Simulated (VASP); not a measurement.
# CuS2 (Pa-3) in VASP: electric field gradients with PBE

Aim: the electric field gradients of CuS2 with PBE.

Everything below comes from runs of VASP 6.6.1. Logs are shortened: lines on timing, memory, paths and dates and some standing lists are left out, and cuts for length are marked.

### 1 The cell of the first run

Symmetry: Pa-3, No. 205, cubic system. The conventional cell has a = 5.823 Å, b = 5.823 Å, c = 5.823 Å, α = 90.00°, β = 90.00°, γ = 90.00°. Cu (site symmetry -3) has 6 S at 2.47 Å within 3.3 Å. S (site symmetry 3) has 1 S at 2.04 Å and 3 Cu at 2.47 Å within 2.7 Å.

### 2 Electric field gradients, PBE

INCAR

```
PREC = Accurate ; ENCUT = 520
EDIFF = 1E-8 ; ISMEAR = -1
SIGMA = 0.15 ; LREAL = False
LASPH = True ; NELM = 100
ALGO = Fast ; ISIF = 2
LWAVE = False ; LCHARG = False
GGA = PE ; LEFG = True
NBANDS = 58
```

KPOINTS

```
regular mesh
0
Gamma
  6 6 6
```

POSCAR

```
CuS2
1.0
    5.8233527821      0.0000000000      0.0000000000
    0.0000000000      5.8233527821      0.0000000000
    0.0000000000      0.0000000000      5.8233527821
Cu S
4 8
Direct
    0.0000000000      0.0000000000      0.0000000000
    0.5000000000      0.0000000000      0.5000000000
    0.5000000000      0.5000000000      0.0000000000
    0.0000000000      0.5000000000      0.5000000000
    0.3986260400      0.3986260400      0.3986260400
    0.1013739600      0.6013739600      0.8986260400
    0.8986260400      0.1013739600      0.6013739600
    0.6013739600      0.8986260400      0.1013739600
    0.6013739600      0.6013739600      0.6013739600
    0.8986260400      0.3986260400      0.1013739600
    0.1013739600      0.8986260400      0.3986260400
    0.3986260400      0.1013739600      0.8986260400
```

Potentials or basis: VASP PAW PBE potentials, release 64 (Cu, S).

Command:

```sh
cat potpaw_PBE.64/Cu/POTCAR potpaw_PBE.64/S/POTCAR > POTCAR
mpirun -np 1 vasp_std > vasp.out
```

OUTCAR:

```text
PREC = Accurate
   ENCUT = 520
   EDIFF = 1E-8
   ISMEAR = -1
   LREAL = False
   LASPH = True
   NELM = 100
   ISIF = 2
   GGA = PE

 ion  position               nearest neighbor table
   1  0.000  0.000  0.000-   6 2.47   7 2.47   8 2.47  10 2.47  11 2.47  12 2.47
   2  0.500  0.000  0.500-   5 2.47   7 2.47   8 2.47   9 2.47  11 2.47  12 2.47
   3  0.500  0.500  0.000-   5 2.47   6 2.47   8 2.47   9 2.47  10 2.47  12 2.47
   4  0.000  0.500  0.500-   5 2.47   6 2.47   7 2.47   9 2.47  10 2.47  11 2.47
   5  0.399  0.399  0.399-   9 2.04   3 2.47   4 2.47   2 2.47
   6  0.101  0.601  0.899-  10 2.04   3 2.47   4 2.47   1 2.47
   7  0.899  0.101  0.601-  11 2.04   2 2.47   4 2.47   1 2.47
   8  0.601  0.899  0.101-  12 2.04   2 2.47   3 2.47   1 2.47
   9  0.601  0.601  0.601-   5 2.04   3 2.47   4 2.47   2 2.47
  10  0.899  0.399  0.101-   6 2.04   3 2.47   4 2.47   1 2.47
  11  0.101  0.899  0.399-   7 2.04   2 2.47   4 2.47   1 2.47
  12  0.399  0.101  0.899-   8 2.04   2 2.47   3 2.47   1 2.47

  LATTYP: Found a simple cubic cell.
 ALAT       =     5.8233527821

  Lattice vectors:

 A1 = (   5.8233527821,   0.0000000000,   0.0000000000)
 A2 = (   0.0000000000,   5.8233527821,   0.0000000000)
 A3 = (   0.0000000000,   0.0000000000,   5.8233527821)

Analysis of symmetry for initial positions (statically):
=====================================================================
 Subroutine PRICEL returns:
 Original cell was already a primitive cell.

 Routine SETGRP: Setting up the symmetry group for a
 simple cubic supercell.

 Subroutine GETGRP returns: Found 24 space group operations
 (whereof  6 operations were pure point group operations)
 out of a pool of 48 trial point group operations.

The static configuration has the point symmetry S_6 .
 The point group associated with its full space group is T_h .

Analysis of symmetry for dynamics (positions and initial velocities):
=====================================================================
 Subroutine PRICEL returns:
 Original cell was already a primitive cell.

 Routine SETGRP: Setting up the symmetry group for a
 simple cubic supercell.

 Subroutine GETGRP returns: Found 24 space group operations
 (whereof  6 operations were pure point group operations)
 out of a pool of 48 trial point group operations.

The dynamic configuration has the point symmetry S_6 .
 The point group associated with its full space group is T_h .

 Subroutine INISYM returns: Found 24 space group operations
 (whereof  6 operations are pure point group operations),
 and found     1 'primitive' translations

----------------------------------------------------------------------------------------

                                     Primitive cell

  volume of cell :     197.4783

  direct lattice vectors                    reciprocal lattice vectors
     5.823352782  0.000000000  0.000000000     0.171722380  0.000000000  0.000000000
     0.000000000  5.823352782  0.000000000     0.000000000  0.171722380  0.000000000
     0.000000000  0.000000000  5.823352782     0.000000000  0.000000000  0.171722380

  length of vectors
     5.823352782  5.823352782  5.823352782     0.171722380  0.171722380  0.171722380

  position of ions in fractional coordinates (direct lattice)
     0.000000000  0.000000000  0.000000000
     0.500000000  0.000000000  0.500000000
     0.500000000  0.500000000  0.000000000
     0.000000000  0.500000000  0.500000000
     0.398626040  0.398626040  0.398626040
     0.101373960  0.601373960  0.898626040
     0.898626040  0.101373960  0.601373960
     0.601373960  0.898626040  0.101373960
     0.601373960  0.601373960  0.601373960
     0.898626040  0.398626040  0.101373960
     0.101373960  0.898626040  0.398626040
     0.398626040  0.101373960  0.898626040

  ion indices of the primitive-cell ions
   primitive index   ion index
                 1           1
                 2           2
                 3           3
                 4           4
                 5           5
                 6           6
                 7           7
                 8           8
                 9           9
                10          10
[... 100 lines left out ...]
   AEXX    =    0.0000 exact exchange contribution
   IVDW    =     0    specifies the selected vdW correction
   LEPSILON=     F    determine dielectric tensor
   LRPA    =     F    only Hartree local field effects (RPA)
 non-spin polarized calculation
 RMM-DIIS sequential band-by-band and
  energy-cutoff  :      520.00
  volume of cell :      197.48
 maximum number of plane-waves:      5400
 NGX is ok and might be reduce to    48
   NGX = 21   NGY = 21   NGZ = 21

 number of electron      91.9999975 magnetization

 Free energy of the ion-electron system (eV)
  ---------------------------------------------------
  ext. energy  EPLUGINS =         0.00000000
  ---------------------------------------------------
  free energy    TOTEN  =       -49.35885037 eV

  energy without entropy =      -48.91724299  energy(sigma->0) =      -49.13804668

 E-fermi :   6.2295     XC(G=0): -10.6593

 val. band max:        6.2071201866   @ k =  -0.1667   0.3333   0.0000
 cond. band min:       6.2515981791   @ k =   0.3333   0.1667   0.0000
 fundamental gap:      0.0444779925
 Fermi energy:         6.2294778733

 k-point     1 :       0.0000    0.0000    0.0000
  band No.  band energies     occupation
      1     -10.1177      2.00000
      2      -8.9990      2.00000
      3      -8.9990      2.00000
      4      -8.9990      2.00000
      5      -5.4042      2.00000
      6      -5.4042      2.00000
[... 1453 lines left out ...]
     57      11.7641      0.00000
     58      11.7642      0.00000

------------------------ aborting loop because EDIFF is reached ----------------------------------------

  FORCE on cell =-STRESS in cart. coord.  units (eV):
  Direction    XX          YY          ZZ          XY          YZ          ZX
  --------------------------------------------------------------------------------------
  -------------------------------------------------------------------------------------
  Total       -0.2124477     -0.2124477     -0.2124477      0.0000000      0.0000000      0.0000000
  in kB       -1.7236272     -1.7236272     -1.7236272      0.0000000      0.0000000      0.0000000
  external PRESSURE =      -1.7236272 kB  Pullay stress =       0.0000000 kB

 VOLUME and BASIS-vectors are now :
 -----------------------------------------------------------------------------
  energy-cutoff  :      520.00
  volume of cell :      197.48
      direct lattice vectors                 reciprocal lattice vectors
     5.823352782  0.000000000  0.000000000     0.171722380  0.000000000  0.000000000
     0.000000000  5.823352782  0.000000000     0.000000000  0.171722380  0.000000000
     0.000000000  0.000000000  5.823352782     0.000000000  0.000000000  0.171722380

 POSITION                                       TOTAL-FORCE (eV/Angst)
 -----------------------------------------------------------------------------------
      0.00000      0.00000      0.00000        -0.000000      0.000000     -0.000000
      2.91168      0.00000      2.91168        -0.000000      0.000000     -0.000000
      2.91168      2.91168      0.00000        -0.000000      0.000000     -0.000000
      0.00000      2.91168      2.91168        -0.000000      0.000000     -0.000000
      2.32134      2.32134      2.32134         0.083709      0.083709      0.083709
      0.59034      3.50201      5.23302        -0.083709     -0.083709      0.083709
      5.23302      0.59034      3.50201         0.083709     -0.083709     -0.083709
      3.50201      5.23302      0.59034        -0.083709      0.083709     -0.083709
      3.50201      3.50201      3.50201        -0.083709     -0.083709     -0.083709
      5.23302      2.32134      0.59034         0.083709      0.083709     -0.083709
      0.59034      5.23302      2.32134        -0.083709      0.083709      0.083709
      2.32134      0.59034      5.23302         0.083709     -0.083709      0.083709
 -----------------------------------------------------------------------------------
    total drift:                                0.000000      0.000000      0.000000

  FREE ENERGIE OF THE ION-ELECTRON SYSTEM (eV)
  ---------------------------------------------------
  free  energy   TOTEN  =       -49.3588503716 eV

  energy  without entropy=      -48.9172429867  energy(sigma->0) =      -49.13804668

 Electric field gradients (V/A^2)
---------------------------------------------------------------------
 ion       V_xx      V_yy      V_zz      V_xy      V_xz      V_yz
---------------------------------------------------------------------
   1       0.000     0.000     0.000     1.598     1.598     1.598
   2       0.000     0.000    -0.000     1.598    -1.598    -1.598
   3       0.000     0.000     0.000    -1.598    -1.598     1.598
   4       0.000     0.000     0.000    -1.598     1.598    -1.598
   5       0.000     0.000    -0.000    85.780    85.780    85.780
   6       0.000     0.000    -0.000    85.780   -85.780   -85.780
   7       0.000     0.000    -0.000   -85.780   -85.780    85.780
   8       0.000     0.000    -0.000   -85.780    85.780   -85.780
   9       0.000     0.000    -0.000    85.780    85.780    85.780
  10       0.000     0.000    -0.000    85.780   -85.780   -85.780
  11       0.000     0.000    -0.000   -85.780   -85.780    85.780
  12       0.000     0.000    -0.000   -85.780    85.780   -85.780
---------------------------------------------------------------------

 Electric field gradients after diagonalization (V/A^2)
 (convention: |V_zz| > |V_xx| > |V_yy|)
----------------------------------------------------------------------
 ion       V_xx      V_yy      V_zz     asymmetry (V_yy - V_xx)/ V_zz
----------------------------------------------------------------------
   1      -1.598    -1.598     3.196       0.000
   2      -1.598    -1.598     3.196       0.000
   3      -1.598    -1.598     3.196       0.000
   4      -1.598    -1.598     3.196       0.000
   5     -85.780   -85.780   171.559       0.000
   6     -85.780   -85.780   171.559       0.000
   7     -85.780   -85.780   171.559       0.000
   8     -85.780   -85.780   171.559       0.000
   9     -85.780   -85.780   171.559       0.000
  10     -85.780   -85.780   171.559       0.000
  11     -85.780   -85.780   171.559       0.000
  12     -85.780   -85.780   171.559       0.000
----------------------------------------------------------------------

           NMR quadrupolar parameters

 Cq : quadrupolar parameter    Cq=e*Q*V_zz/h
 eta: asymmetry parameters     (V_yy - V_xx)/ V_zz
 Q  : nuclear electric quadrupole moment in mb (millibarn)
----------------------------------------------------------------------
 ion       Cq(MHz)       eta       Q (mb)
----------------------------------------------------------------------
   1       0.008       0.000       1.000
   2       0.008       0.000       1.000
   3       0.008       0.000       1.000
   4       0.008       0.000       1.000
   5       0.415       0.000       1.000
   6       0.415       0.000       1.000
   7       0.415       0.000       1.000
   8       0.415       0.000       1.000
   9       0.415       0.000       1.000
  10       0.415       0.000       1.000
  11       0.415       0.000       1.000
  12       0.415       0.000       1.000
----------------------------------------------------------------------
```

It took 15 min on 1 thread of Intel Xeon Platinum 8175M at 2.50GHz (Skylake/Cascade Lake), shared host; peak memory 0.43 GiB.

What came out:

```yaml
Free_energy: -49.3589 eV
Pressure: -0.2 GPa
Largest_force: 0.145 eV/Å
Band_gap_on_the_k_mesh: zero (bands 46 and 47 overlap by 1.43 eV)
Largest_electric_field_gradient_by_atom: Cu +3.2; S +171.6 V/Å²
```

Forces in eV/Å, atoms in the order of the input:
```
Cu   0.000  0.000  0.000
Cu   0.000  0.000  0.000
Cu   0.000  0.000  0.000
Cu   0.000  0.000  0.000
S    0.084  0.084  0.084
S   -0.084 -0.084  0.084
S    0.084 -0.084 -0.084
S   -0.084  0.084 -0.084
S   -0.084 -0.084 -0.084
S    0.084  0.084 -0.084
S   -0.084  0.084  0.084
S    0.084 -0.084  0.084
```

Electric field gradients, principal values (V/Å²):
| atom | least | middle | greatest (by size) |
| --- | --- | --- | --- |
| 1 Cu | -1.598 | -1.598 | 3.196 |
| 2 Cu | -1.598 | -1.598 | 3.196 |
| 3 Cu | -1.598 | -1.598 | 3.196 |
| 4 Cu | -1.598 | -1.598 | 3.196 |
| 5 S | -85.780 | -85.780 | 171.559 |
| 6 S | -85.780 | -85.780 | 171.559 |
| 7 S | -85.780 | -85.780 | 171.559 |
| 8 S | -85.780 | -85.780 | 171.559 |
| 9 S | -85.780 | -85.780 | 171.559 |
| 10 S | -85.780 | -85.780 | 171.559 |
| 11 S | -85.780 | -85.780 | 171.559 |
| 12 S | -85.780 | -85.780 | 171.559 |

Caveat: without QUAD_EFG the Cq values of the log hold for a quadrupole moment of 1 mb, not for the nuclei.

The gap in the log of VASP goes by the Fermi energy; the results here count the filled bands.